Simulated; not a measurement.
# MnIr (P4/mmm): notebook

The runs below take MnIr through single point, equation of state, phonons, with r2SCAN, PBE.

All numbers are computed with an electronic-structure code; they aren't measurements. Logs are shortened: lines on timing, memory, paths and dates and some standing lists are left out, and cuts for length are marked.

### Step 1. The crystal as given

It takes space group P4/mmm (No. 123, tetragonal). The conventional cell has a = 2.726 Å, b = 2.726 Å, c = 3.643 Å, α = 90.00°, β = 90.00°, γ = 90.00°. Ir (site symmetry 4/mmm) has 8 Mn at 2.65 Å and 4 Ir at 2.73 Å as nearest neighbours. Mn (site symmetry 4/mmm) has 8 Ir at 2.65 Å and 4 Mn at 2.73 Å as nearest neighbours.

### Step 2. Single point, r2SCAN, collinear spin, ferromagnetic start, 12.72 Å³/atom (volume scaled by 0.94)

input.yaml

```yaml
crystal:
  lattice:
    - [2.6702504838, 0.0, 0.0]
    - [0.0, 2.6702504838, 0.0]
    - [0.0, 0.0, 3.5686321941]
  atoms:
    - { symbol: Ir, position: [0.0, 0.0, 0.0], spin: 0.6 }
    - { symbol: Mn, position: [0.5, 0.5, 0.5], spin: 4.0 }
hamiltonian:
  xc: r2scan
  pseudopotentials: { kind: paw }
magnetization:
  spin_polarized: true
kpoints:
  mp_grid: { grid: [10, 10, 7] }
scf:
  occupations: { method: fermi_dirac, width: 0.05 }
output:
  forces: true
  stress: true
  eigenvalues: true
```

Potentials or basis: built-in PAW.

Command:

```bash
$ dft run input.yaml --threads 2 --pin off --max-ram 5632MiB --backend cpu --events-out ev --progress --plain --runs-dir out
```

The log of the run:

```text
Warning: RAYON_NUM_THREADS=2 ignored (pool sized by the plan → 2); use --threads N
Engine: dft, x86_64-unknown-linux-gnu
Pseudopotentials: kind: paw
Pseudopotential: Ir, paw, valence charge 17, recommended cutoff 500 eV (meta_gga), Ir.paw
Pseudopotential: Mn, paw, valence charge 15, recommended cutoff 500 eV (meta_gga), Mn.paw
Functional definition: r2SCAN
  parameter k0 = 0.174
  parameter k1 = 0.065
  parameter a1 = 4.9479
  exchange = r2scan_x(k0 = k0, k1 = k1, a1 = a1)
  correlation = r2scan_c
Crystal: 2 atoms, lattice volume = 25.445 Å³
Basis set: ecut = 500 eV, 633 PW (Γ), exchange–correlation on 80×80×108 points (64 copies of the dense FFT grid, shifted against one another)
Bands: 23, of which v1, the nominal top of the filled ones, is band 16 counted from 1 (15 counted from 0)
Symmetry: 16 space group operations
Space group: P4/mmm (ITA 123), of the structure as read, at distance tolerance 2.9e-5 Å
Magnetic group: BNS 123.339 (UNI 999), of the structure as read, at distance tolerance 2.9e-5 Å
k-points: 84 of 700
Non-local potential: Ir, projectors of the file, l = 0: 3, l = 1: 2, l = 2: 2, l = 3: 1
Non-local potential: Mn, projectors of the file, l = 0: 3, l = 1: 2, l = 2: 3, l = 3: 1
PAW form: soft (Blöchl's): semilocal exchange-correlation on the pseudo side does not see the compensation charge
PAW frozen core: Ir, regenerated for the run's functional (the file was generated under x = pbe(κ = 0.804, μ = 0.2195149727645171), c = pbe(β = 0.06672455060314922))
PAW frozen core: Mn, regenerated for the run's functional (the file was generated under x = pbe(κ = 0.804, μ = 0.2195149727645171), c = pbe(β = 0.06672455060314922))
PAW one-centre angular grid: Ir, 590 points (default); XC on 160 Gauss nodes
PAW one-centre angular grid: Mn, 590 points (default); XC on 160 Gauss nodes
Initial density: superposition of atomic densities (chi_scale 0.1, normalization cell)
Starting moments: Σ|m| = 4.6 μB on 2 of 2 sites
Initial wavefunctions: pseudopotential atomic-orbital guess
Functional: x = r2scan, c = r2scan; τ floored in thin density (d = 2e-4 eV/Å³)
iter 1 solved again at ethr=2.90e-3 eV; its pass at ethr=3.10e-3 eV (dr2=9.28e-1 eV) is discarded
SCF iter   1: F=—  HF=-15852.432389 eV  |F-HF|=—  |Δ(HF+E_count)|=         —  Δρ=6.47e-2 (↑6.47e-2 ↓3.20e-2)  dr2=1.24e0  dr2_τ=2.40e-2  dr2_m=2.59e-1  M=3.535 μB ∫|m|=3.625 μB  β_m=1.00  ethr=2.90e-3  ⟨swp⟩=2.1  Hψ=21606  notcnv=0
Mixer restart at iter 1: flushing history
preconditioner: auto → none  [metal: Δε(μ)=0.009 eV  Ē_g=10.929 eV  σ=0.050 eV  W_gap=0.04  n_scr=6 (ndim 8)  ℏωp=29.4 eV  f_vac=0.000  D(μ)=1.83/eV (n_scr^D=20)  sad-step TF]
SCF iter   2: F=—  HF=-15852.253548 eV  |F-HF|=—  |Δ(HF+E_count)|=   1.79e-1  Δρ=2.11e-2 (↑1.77e-2 ↓2.11e-2)  dr2=1.88e-1  dr2_τ=4.53e-3  dr2_m=2.92e-2  M=3.440 μB ∫|m|=3.669 μB  β_m=1.00  ethr=2.90e-3  ⟨swp⟩=2.9  Hψ=7022  notcnv=0  defer=14  κ⁻¹=1.0e0(r=1)
SCF iter   3: F=—  HF=-15852.682417 eV  |F-HF|=—  |Δ(HF+E_count)|=         —  Δρ=4.17e-2 (↑4.17e-2 ↓1.90e-2)  dr2=2.52e-1  dr2_τ=1.07e-2  dr2_m=1.73e-1  M=2.871 μB ∫|m|=3.492 μB  β_m=1.00  ethr=5.88e-4  ⟨swp⟩=2.8  Hψ=8036  notcnv=0  defer=244
Mixer restart at iter 3: flushing history
SCF iter   4: F=—  HF=-15853.536457 eV  |F-HF|=—  |Δ(HF+E_count)|=   8.54e-1  Δρ=8.40e-2 (↑8.40e-2 ↓2.94e-2)  dr2=2.63e0  dr2_τ=6.42e-3  dr2_m=1.86e-1  M=3.139 μB ∫|m|=3.704 μB  β_m=1.00  ethr=1.56e-4  ⟨swp⟩=4.0  Hψ=9520  notcnv=0  defer=245
SCF iter   5: F=—  HF=-15853.057757 eV  |F-HF|=—  |Δ(HF+E_count)|=   4.79e-1  Δρ=2.88e-2 (↑2.88e-2 ↓1.38e-2)  dr2=2.67e-1  dr2_τ=1.11e-2  dr2_m=7.28e-2  M=3.094 μB ∫|m|=3.549 μB  β_m=1.00  ethr=1.56e-4  ⟨swp⟩=3.5  Hψ=9897  notcnv=0  defer=221  κ⁻¹=1.0e0(r=1)
SCF iter   6: F=—  HF=-15853.086998 eV  |F-HF|=—  |Δ(HF+E_count)|=   2.92e-2  Δρ=5.58e-3 (↑5.01e-3 ↓5.58e-3)  dr2=2.39e-2  dr2_τ=1.12e-3  dr2_m=2.46e-4  M=3.103 μB ∫|m|=3.575 μB  β_m=1.00  ethr=1.56e-4  ⟨swp⟩=2.5  Hψ=8520  notcnv=0  defer=232  κ⁻¹=1.7e-2(r=2)
SCF iter   7: F=—  HF=-15853.105454 eV  |F-HF|=—  |Δ(HF+E_count)|=   1.85e-2  Δρ=2.19e-3 (↑2.14e-3 ↓2.19e-3)  dr2=3.60e-3  dr2_τ=4.22e-5  dr2_m=1.93e-5  M=3.091 μB ∫|m|=3.563 μB  β_m=1.00  ethr=7.47e-5  ⟨swp⟩=2.1  Hψ=6240  notcnv=0  defer=232  κ⁻¹=6.4e-4(r=3)
SCF iter   8: F=—  HF=-15853.112014 eV  |F-HF|=—  |Δ(HF+E_count)|=   6.56e-3  Δρ=1.38e-3 (↑1.38e-3 ↓1.22e-3)  dr2=1.12e-3  dr2_τ=1.39e-5  dr2_m=1.86e-5  M=3.085 μB ∫|m|=3.560 μB  β_m=1.00  ethr=1.12e-5  ⟨swp⟩=1.9  Hψ=5101  notcnv=0  defer=232  κ⁻¹=3.9e-5(r=4)
SCF iter   9: F=—  HF=-15853.116164 eV  |F-HF|=—  |Δ(HF+E_count)|=   4.15e-3  Δρ=3.95e-4 (↑3.95e-4 ↓2.90e-4)  dr2=4.88e-5  dr2_τ=1.36e-6  dr2_m=7.51e-6  M=3.080 μB ∫|m|=3.560 μB  β_m=1.00  ethr=3.52e-6  ⟨swp⟩=2.1  Hψ=6116  notcnv=0  defer=232  κ⁻¹=2.9e-6(r=5)
SCF iter  10: F=—  HF=-15853.116499 eV  |F-HF|=—  |Δ(HF+E_count)|=   3.35e-4  Δρ=9.77e-5 (↑7.84e-5 ↓9.77e-5)  dr2=3.05e-6  dr2_τ=1.22e-7  dr2_m=4.14e-7  M=3.080 μB ∫|m|=3.560 μB  β_m=1.00  ethr=1.52e-7  ⟨swp⟩=2.0  Hψ=6381  notcnv=0  defer=232  κ⁻¹=5.8e-7(r=6)
SCF iter  11: F=—  HF=-15853.116513 eV  |F-HF|=—  |Δ(HF+E_count)|=   1.34e-5  Δρ=5.66e-5 (↑5.66e-5 ↓5.23e-5)  dr2=1.16e-6  dr2_τ=5.29e-8  dr2_m=2.56e-7  M=3.080 μB ∫|m|=3.559 μB  β_m=1.00  ethr=9.52e-9  ⟨swp⟩=2.0  Hψ=6382  notcnv=0  defer=232  κ⁻¹=1.3e-7(r=7)
SCF iter  12: F=—  HF=-15853.116517 eV  |F-HF|=—  |Δ(HF+E_count)|=   4.37e-6  Δρ=2.42e-5 (↑1.66e-5 ↓2.42e-5)  dr2=1.30e-7  dr2_τ=5.48e-9  dr2_m=4.17e-8  M=3.081 μB ∫|m|=3.559 μB  β_m=1.00  ethr=3.63e-9  ⟨swp⟩=2.0  Hψ=6388  notcnv=0  defer=232  κ⁻¹=1.0e-8(r=8)
SCF iter  13: F=—  HF=-15853.116518 eV  |F-HF|=—  |Δ(HF+E_count)|=   7.58e-7  Δρ=9.82e-6 (↑9.82e-6 ↓8.76e-6)  dr2=3.08e-8  dr2_τ=1.48e-9  dr2_m=1.81e-9  M=3.081 μB ∫|m|=3.558 μB  β_m=1.00  ethr=4.07e-10  ⟨swp⟩=2.0  Hψ=6555  notcnv=0  defer=232  κ⁻¹=4.3e-8(r=8)
SCF iter  14: F=—  HF=-15853.116518 eV  |F-HF|=—  |Δ(HF+E_count)|=   3.09e-7  Δρ=6.10e-6 (↑6.10e-6 ↓5.60e-6)  dr2=9.01e-9  dr2_τ=5.06e-10  dr2_m=2.31e-9  M=3.081 μB ∫|m|=3.558 μB  β_m=1.00  ethr=9.64e-11  ⟨swp⟩=2.0  Hψ=6371  notcnv=0  defer=232  κ⁻¹=1.8e-7(r=8)
SCF iter  15: F=—  HF=-15853.116518 eV  |F-HF|=—  |Δ(HF+E_count)|=   1.89e-7  Δρ=2.50e-6 (↑2.05e-6 ↓2.50e-6)  dr2=3.13e-9  dr2_τ=4.63e-11  dr2_m=4.03e-10  M=3.081 μB ∫|m|=3.558 μB  β_m=1.00  ethr=2.81e-11  ⟨swp⟩=2.0  Hψ=6448  notcnv=0  defer=232  κ⁻¹=3.9e-7(r=8)
SCF iter  16: F=-15853.116518 eV  HF=-15853.116518 eV  |F-HF|=2.69e-10  |Δ(HF+E_count)|=   1.16e-8  Δρ=2.70e-6 (↑1.28e-6 ↓2.70e-6)  dr2=3.69e-9  dr2_τ=9.51e-11  dr2_m=3.66e-10  M=3.081 μB ∫|m|=3.558 μB  ethr=9.79e-12  ⟨swp⟩=5.1  Hψ=13562  notcnv=0
SCF 1 converged in 16 iterations: F = -15853.116518 eV  dr2 = 3.69e-9
this state was not tested for a lower state beside it, because the mixer in use, unlike msr1, does not test its closes by its own steps (another_mixer; see scf.mixing.algorithm and scf.lower_state_search)
SCF converged after 16 iterations
Magnetization: 3.0806 μB (17.5403 up, 14.4597 down)
Absolute magnetization: 3.5666 μB (∫|ρ↑−ρ↓|, with the PAW one-centre terms)
Spin contamination: 0.2757 ħ² per cell (⟨S²⟩ above its minimum at these occupations)
Per-site moments (μB) at R_I (Å): [(-0.1130583936600047, 1.071619328305685), (3.2003186285143266, 1.071619328305685)]
Free energy (F): -15853.116518 eV
Harris-Foulkes:  -15853.116518 eV  (|F-HF|=2.69e-10)
Internal energy: -15853.105658 eV  (E = F + TS)
E sigma→0 (E₀):  -15853.111088 eV
Entropy (-TS):   -0.010860 eV (-5.430 meV/atom)
Fermi energy:    22.939191 eV
--- Per-component energies (eV) ---
  E_band       = -283.097771
  E_kinetic    = 930.266968
  E_local      = -2697.641783  (includes V_loc(G=0)·N_el)
  E_nonlocal   = 320.032166
  E_hartree    = 1092.722752
  E_xc         = -366.979888
  E_vxc        = -497.858899  (∫ρ·V_xc dr)
  E_paw        = -10561.139720  (= ΣΔE_a)
  E_vpaw       = -555.359101  (= ΣTr[D̂ρ^β])
  E_aug_tail   = -0.000026  (compensation charges beyond the density's cutoff)
  E_vtau       = 32.018217  (kinetic-family band-sum trace: ∫τ·v_τ [+ j·A + Jᵃ·Aᵃ] dr)
  E_ewald      = -4569.766190
  E_core_change = -0.599937  (= ΣΔE_core)
  E_smearing   = -0.010860  (= −TS)
  E_closure    = 0.000000  (closes the sum)
  Σ components = -15853.116518   (vs F -15853.116518, Δ=0.00e0)
--- Forces (eV/Å), atoms counted from 1 ---
  atom   1  Ir    -0.00000000     0.00000000     0.00000000
  atom   2  Mn     0.00000000     0.00000000     0.00000000
  max |Σ_I F_I| component: 1.00e-28 eV/Å
--- Stress (GPa, compression-positive) ---
       26.459360       0.000000       0.000000
        0.000000      26.459360       0.000000
        0.000000       0.000000      13.946087
  P = ⅓ Tr σ = 22.2883 GPa (222.883 kbar)
--- Band table (eV; the first three rows and the last of 168) ---
  k-point 0 ↑: bands = ["-71.4729", "-61.7008", "-29.2136", "-29.1130", "-29.1130", "-27.6719", "-27.4897", "-27.4897", "12.3942", "15.6106", "16.0207", "19.5112", "19.5112", "19.6603", "20.9481", "21.3918", "23.7225", "23.8465", "23.8465", "26.0303", "35.4437", "35.4437", "35.6501"]
  k-point 1 ↑: bands = ["-71.4728", "-61.7009", "-29.2013", "-29.1104", "-29.1104", "-27.6912", "-27.4926", "-27.4926", "12.6990", "15.7727", "16.1460", "19.4640", "19.6417", "19.6417", "20.9975", "21.2188", "23.4851", "23.4851", "23.6553", "24.8797", "36.1327", "36.1327", "36.9449"]
  k-point 2 ↑: bands = ["-71.4725", "-61.7011", "-29.1727", "-29.1045", "-29.1045", "-27.7356", "-27.4991", "-27.4991", "13.5197", "16.1744", "16.4919", "18.9620", "20.0261", "20.0261", "20.7692", "21.1182", "22.6387", "22.6387", "22.6987", "23.4948", "37.9175", "37.9175", "39.0138"]
  k-point 83 ↓: bands = ["-71.4524", "-57.0855", "-28.0584", "-28.0584", "-27.6759", "-24.6841", "-24.6841", "-24.6569", "16.2404", "17.7152", "17.7152", "20.2134", "21.7175", "21.7175", "22.6387", "25.3653", "25.4213", "26.7705", "31.6764", "31.6764", "33.4981", "34.1287", "34.1371"]
```

Run time: 18 s. Hardware: 2 threads of AMD EPYC (Zen 3), shared host; peak memory 0.48 GiB.

Results:

```yaml
Free_energy: -15853.1165 eV
Pressure: 22.3 GPa
Band_gap_on_the_k_mesh: none (metal or under the smearing width)
Net_moment: 3.08 μB per cell
Absolute_moment: 3.57 μB per cell
Site_moments: Ir -0.11; Mn +3.20 μB
```

Caveat: the magnetic or orbital state may not be the lowest; the PAW data sets come from PBE, with cores solved anew for the run's functional, which leaves a small shift of forces and pressure; the starting moments weren't kept.

### Step 3. Single point, r2SCAN, collinear spin, ferromagnetic start, 12.99 Å³/atom (volume scaled by 0.96)

input.yaml: that of step 2 with these lines changed.

```diff
@@ -2,5 +2,5 @@
   lattice:
-    - [2.6702504838, 0.0, 0.0]
-    - [0.0, 2.6702504838, 0.0]
-    - [0.0, 0.0, 3.5686321941]
+    - [2.6890556843, 0.0, 0.0]
+    - [0.0, 2.6890556843, 0.0]
+    - [0.0, 0.0, 3.5937642347]
   atoms:
@@ -21 +21,5 @@
   eigenvalues: true
+  write_density: true
+  write_potential: true
+  elf: true
+  volumetric_format: npy
```

Potentials or basis: built-in PAW.

Command:

```bash
$ dft run input.yaml --threads 2 --pin off --max-ram 5632MiB --backend cpu --events-out ev --progress --plain --runs-dir out
```

It took 18 s on 2 threads of AMD EPYC (Zen 3), shared host; peak memory 0.49 GiB.

The run converged. Its results:

* Free energy: -15853.1808 eV
* Pressure: 15.9 GPa
* Band gap on the k mesh: none (metal or under the smearing width)
* Net moment: 3.13 μB per cell
* Absolute moment: 3.65 μB per cell
* Site moments: Ir -0.13; Mn +3.27 μB

Caveat: the magnetic or orbital state may not be the lowest; the PAW data sets come from PBE, with cores solved anew for the run's functional, which leaves a small shift of forces and pressure; the starting moments weren't kept.

### Step 4. Single point, r2SCAN, collinear spin, ferromagnetic start, 13.26 Å³/atom (volume scaled by 0.98)

input.yaml: that of step 3 with these lines changed.

```diff
@@ -2,5 +2,5 @@
   lattice:
-    - [2.6890556843, 0.0, 0.0]
-    - [0.0, 2.6890556843, 0.0]
-    - [0.0, 0.0, 3.5937642347]
+    - [2.7076014819, 0.0, 0.0]
+    - [0.0, 2.7076014819, 0.0]
+    - [0.0, 0.0, 3.6185495989]
   atoms:
@@ -21,5 +21 @@
   eigenvalues: true
-  write_density: true
-  write_potential: true
-  elf: true
-  volumetric_format: npy
```

Command:

```bash
$ dft run input.yaml --threads 2 --pin off --max-ram 5632MiB --backend cpu --events-out ev --progress --plain --runs-dir out
```

Wall time 16 s (2 threads of AMD EPYC (Zen 3), shared host); peak memory 0.48 GiB.

Results (log left out):

```yaml
Free_energy: -15853.2244 eV
Pressure: 10.0 GPa
Band_gap_on_the_k_mesh: none (metal or under the smearing width)
Net_moment: 3.16 μB per cell
Absolute_moment: 3.74 μB per cell
Site_moments: Ir -0.15; Mn +3.33 μB
```

Caveat: the magnetic or orbital state may not be the lowest; the PAW data sets come from PBE, with cores solved anew for the run's functional, which leaves a small shift of forces and pressure; the starting moments weren't kept.

### Step 5. Single point, r2SCAN, collinear spin, ferromagnetic start, 13.53 Å³/atom

input.yaml: that of step 4 with these lines changed.

```diff
@@ -2,5 +2,5 @@
   lattice:
-    - [2.7076014819, 0.0, 0.0]
-    - [0.0, 2.7076014819, 0.0]
-    - [0.0, 0.0, 3.6185495989]
+    - [2.7258966415, 0.0, 0.0]
+    - [0.0, 2.7258966415, 0.0]
+    - [0.0, 0.0, 3.643]
   atoms:
```

Command:

```bash
$ dft run input.yaml --threads 2 --pin off --max-ram 5632MiB --backend cpu --events-out ev --progress --plain --runs-dir out
```

Run time: 18 s. Hardware: 2 threads of AMD EPYC (Zen 3), shared host; peak memory 0.49 GiB.

The run converged. Its results:

- Free energy: -15853.2493 eV
- Pressure: 4.8 GPa
- Band gap on the k mesh: none (metal or under the smearing width)
- Net moment: 3.19 μB per cell
- Absolute moment: 3.81 μB per cell
- Site moments: Ir -0.17; Mn +3.39 μB

Caveat: the magnetic or orbital state may not be the lowest; the PAW data sets come from PBE, with cores solved anew for the run's functional, which leaves a small shift of forces and pressure; the starting moments weren't kept.

### Step 6. Single point, r2SCAN, collinear spin, ferromagnetic start, 13.81 Å³/atom (volume scaled by 1.02)

input.yaml: that of step 5 with these lines changed.

```diff
@@ -2,5 +2,5 @@
   lattice:
-    - [2.7258966415, 0.0, 0.0]
-    - [0.0, 2.7258966415, 0.0]
-    - [0.0, 0.0, 3.643]
+    - [2.7439494632, 0.0, 0.0]
+    - [0.0, 2.7439494632, 0.0]
+    - [0.0, 0.0, 3.6671265309]
   atoms:
```

Potentials or basis: built-in PAW.

Command:

```bash
$ dft run input.yaml --threads 2 --pin off --max-ram 5632MiB --backend cpu --events-out ev --progress --plain --runs-dir out
```

Wall time 22 s (2 threads of AMD EPYC (Zen 3), shared host); peak memory 0.51 GiB.

Results (log left out):

| Item | Value |
| --- | --- |
| Free energy | -15853.2576 eV |
| Pressure | 0.3 GPa |
| Band gap on the k mesh | none (metal or under the smearing width) |
| Net moment | 3.24 μB per cell |
| Absolute moment | 3.89 μB per cell |
| Site moments | Ir -0.19; Mn +3.45 μB |

Caveat: the magnetic or orbital state may not be the lowest; the PAW data sets come from PBE, with cores solved anew for the run's functional, which leaves a small shift of forces and pressure; the starting moments weren't kept.

### Step 7. Single point, r2SCAN, collinear spin, ferromagnetic start, 14.08 Å³/atom (volume scaled by 1.04)

input.yaml: that of step 6 with these lines changed.

```diff
@@ -2,5 +2,5 @@
   lattice:
-    - [2.7439494632, 0.0, 0.0]
-    - [0.0, 2.7439494632, 0.0]
-    - [0.0, 0.0, 3.6671265309]
+    - [2.7617678162, 0.0, 0.0]
+    - [0.0, 2.7617678162, 0.0]
+    - [0.0, 0.0, 3.6909397081]
   atoms:
```

Command:

```bash
$ dft run input.yaml --threads 2 --pin off --max-ram 5632MiB --backend cpu --events-out ev --progress --plain --runs-dir out
```

It took 20 s on 2 threads of AMD EPYC (Zen 3), shared host; peak memory 0.52 GiB.

It converged, with:

| Item | Value |
| --- | --- |
| Free energy | -15853.2518 eV |
| Pressure | -3.6 GPa |
| Band gap on the k mesh | none (metal or under the smearing width) |
| Net moment | 3.29 μB per cell |
| Absolute moment | 3.97 μB per cell |
| Site moments | Ir -0.21; Mn +3.52 μB |

Caveat: the magnetic or orbital state may not be the lowest; the PAW data sets come from PBE, with cores solved anew for the run's functional, which leaves a small shift of forces and pressure; the starting moments weren't kept.

### Step 8. Single point, r2SCAN, collinear spin, ferromagnetic start, 14.35 Å³/atom (volume scaled by 1.06)

input.yaml: that of step 7 with these lines changed.

```diff
@@ -2,5 +2,5 @@
   lattice:
-    - [2.7617678162, 0.0, 0.0]
-    - [0.0, 2.7617678162, 0.0]
-    - [0.0, 0.0, 3.6909397081]
+    - [2.7793591683, 0.0, 0.0]
+    - [0.0, 2.7793591683, 0.0]
+    - [0.0, 0.0, 3.7144495121]
   atoms:
```

Command:

```bash
$ dft run input.yaml --threads 2 --pin off --max-ram 5632MiB --backend cpu --events-out ev --progress --plain --runs-dir out
```

Run time: 19 s. Hardware: 2 threads of AMD EPYC (Zen 3), shared host; peak memory 0.53 GiB.

It converged, with:

- Free energy: -15853.2338 eV
- Pressure: -7.0 GPa
- Band gap on the k mesh: none (metal or under the smearing width)
- Net moment: 3.34 μB per cell
- Absolute moment: 4.06 μB per cell
- Site moments: Ir -0.22; Mn +3.59 μB

Caveat: the magnetic or orbital state may not be the lowest; the PAW data sets come from PBE, with cores solved anew for the run's functional, which leaves a small shift of forces and pressure; the starting moments weren't kept.

### Step 9. Equation of state, r2SCAN, collinear spin, ferromagnetic start

Potentials or basis: built-in PAW.

No new run: the results of the series are fitted here.

Results:

```
Equilibrium volume                        : 13.83 Å³/atom
Bulk modulus at fixed shape and positions : 213 GPa
Pressure derivative of the bulk modulus   : 5.8 (rough: it moves with the points fitted)
```

Energy against volume, from the lowest point:
| volume (Å³/atom) | energy (meV/atom) |
| --- | --- |
| 12.723 | 70.55 |
| 12.993 | 38.41 |
| 13.264 | 16.60 |
| 13.535 | 4.15 |
| 13.805 | 0.00 |
| 14.076 | 2.90 |
| 14.347 | 11.89 |

Caveat: the magnetic or orbital state may not be the lowest; the cell was scaled at fixed shape and fractional positions, which overstates the stiffness of a crystal with free parameters, most of all of layers and chains; the PAW data sets were made with another functional, which shifts forces and pressure a little. Spin-orbit coupling is left out, which matters for the levels of Ir.

(Part 1 of 2 ends here.)
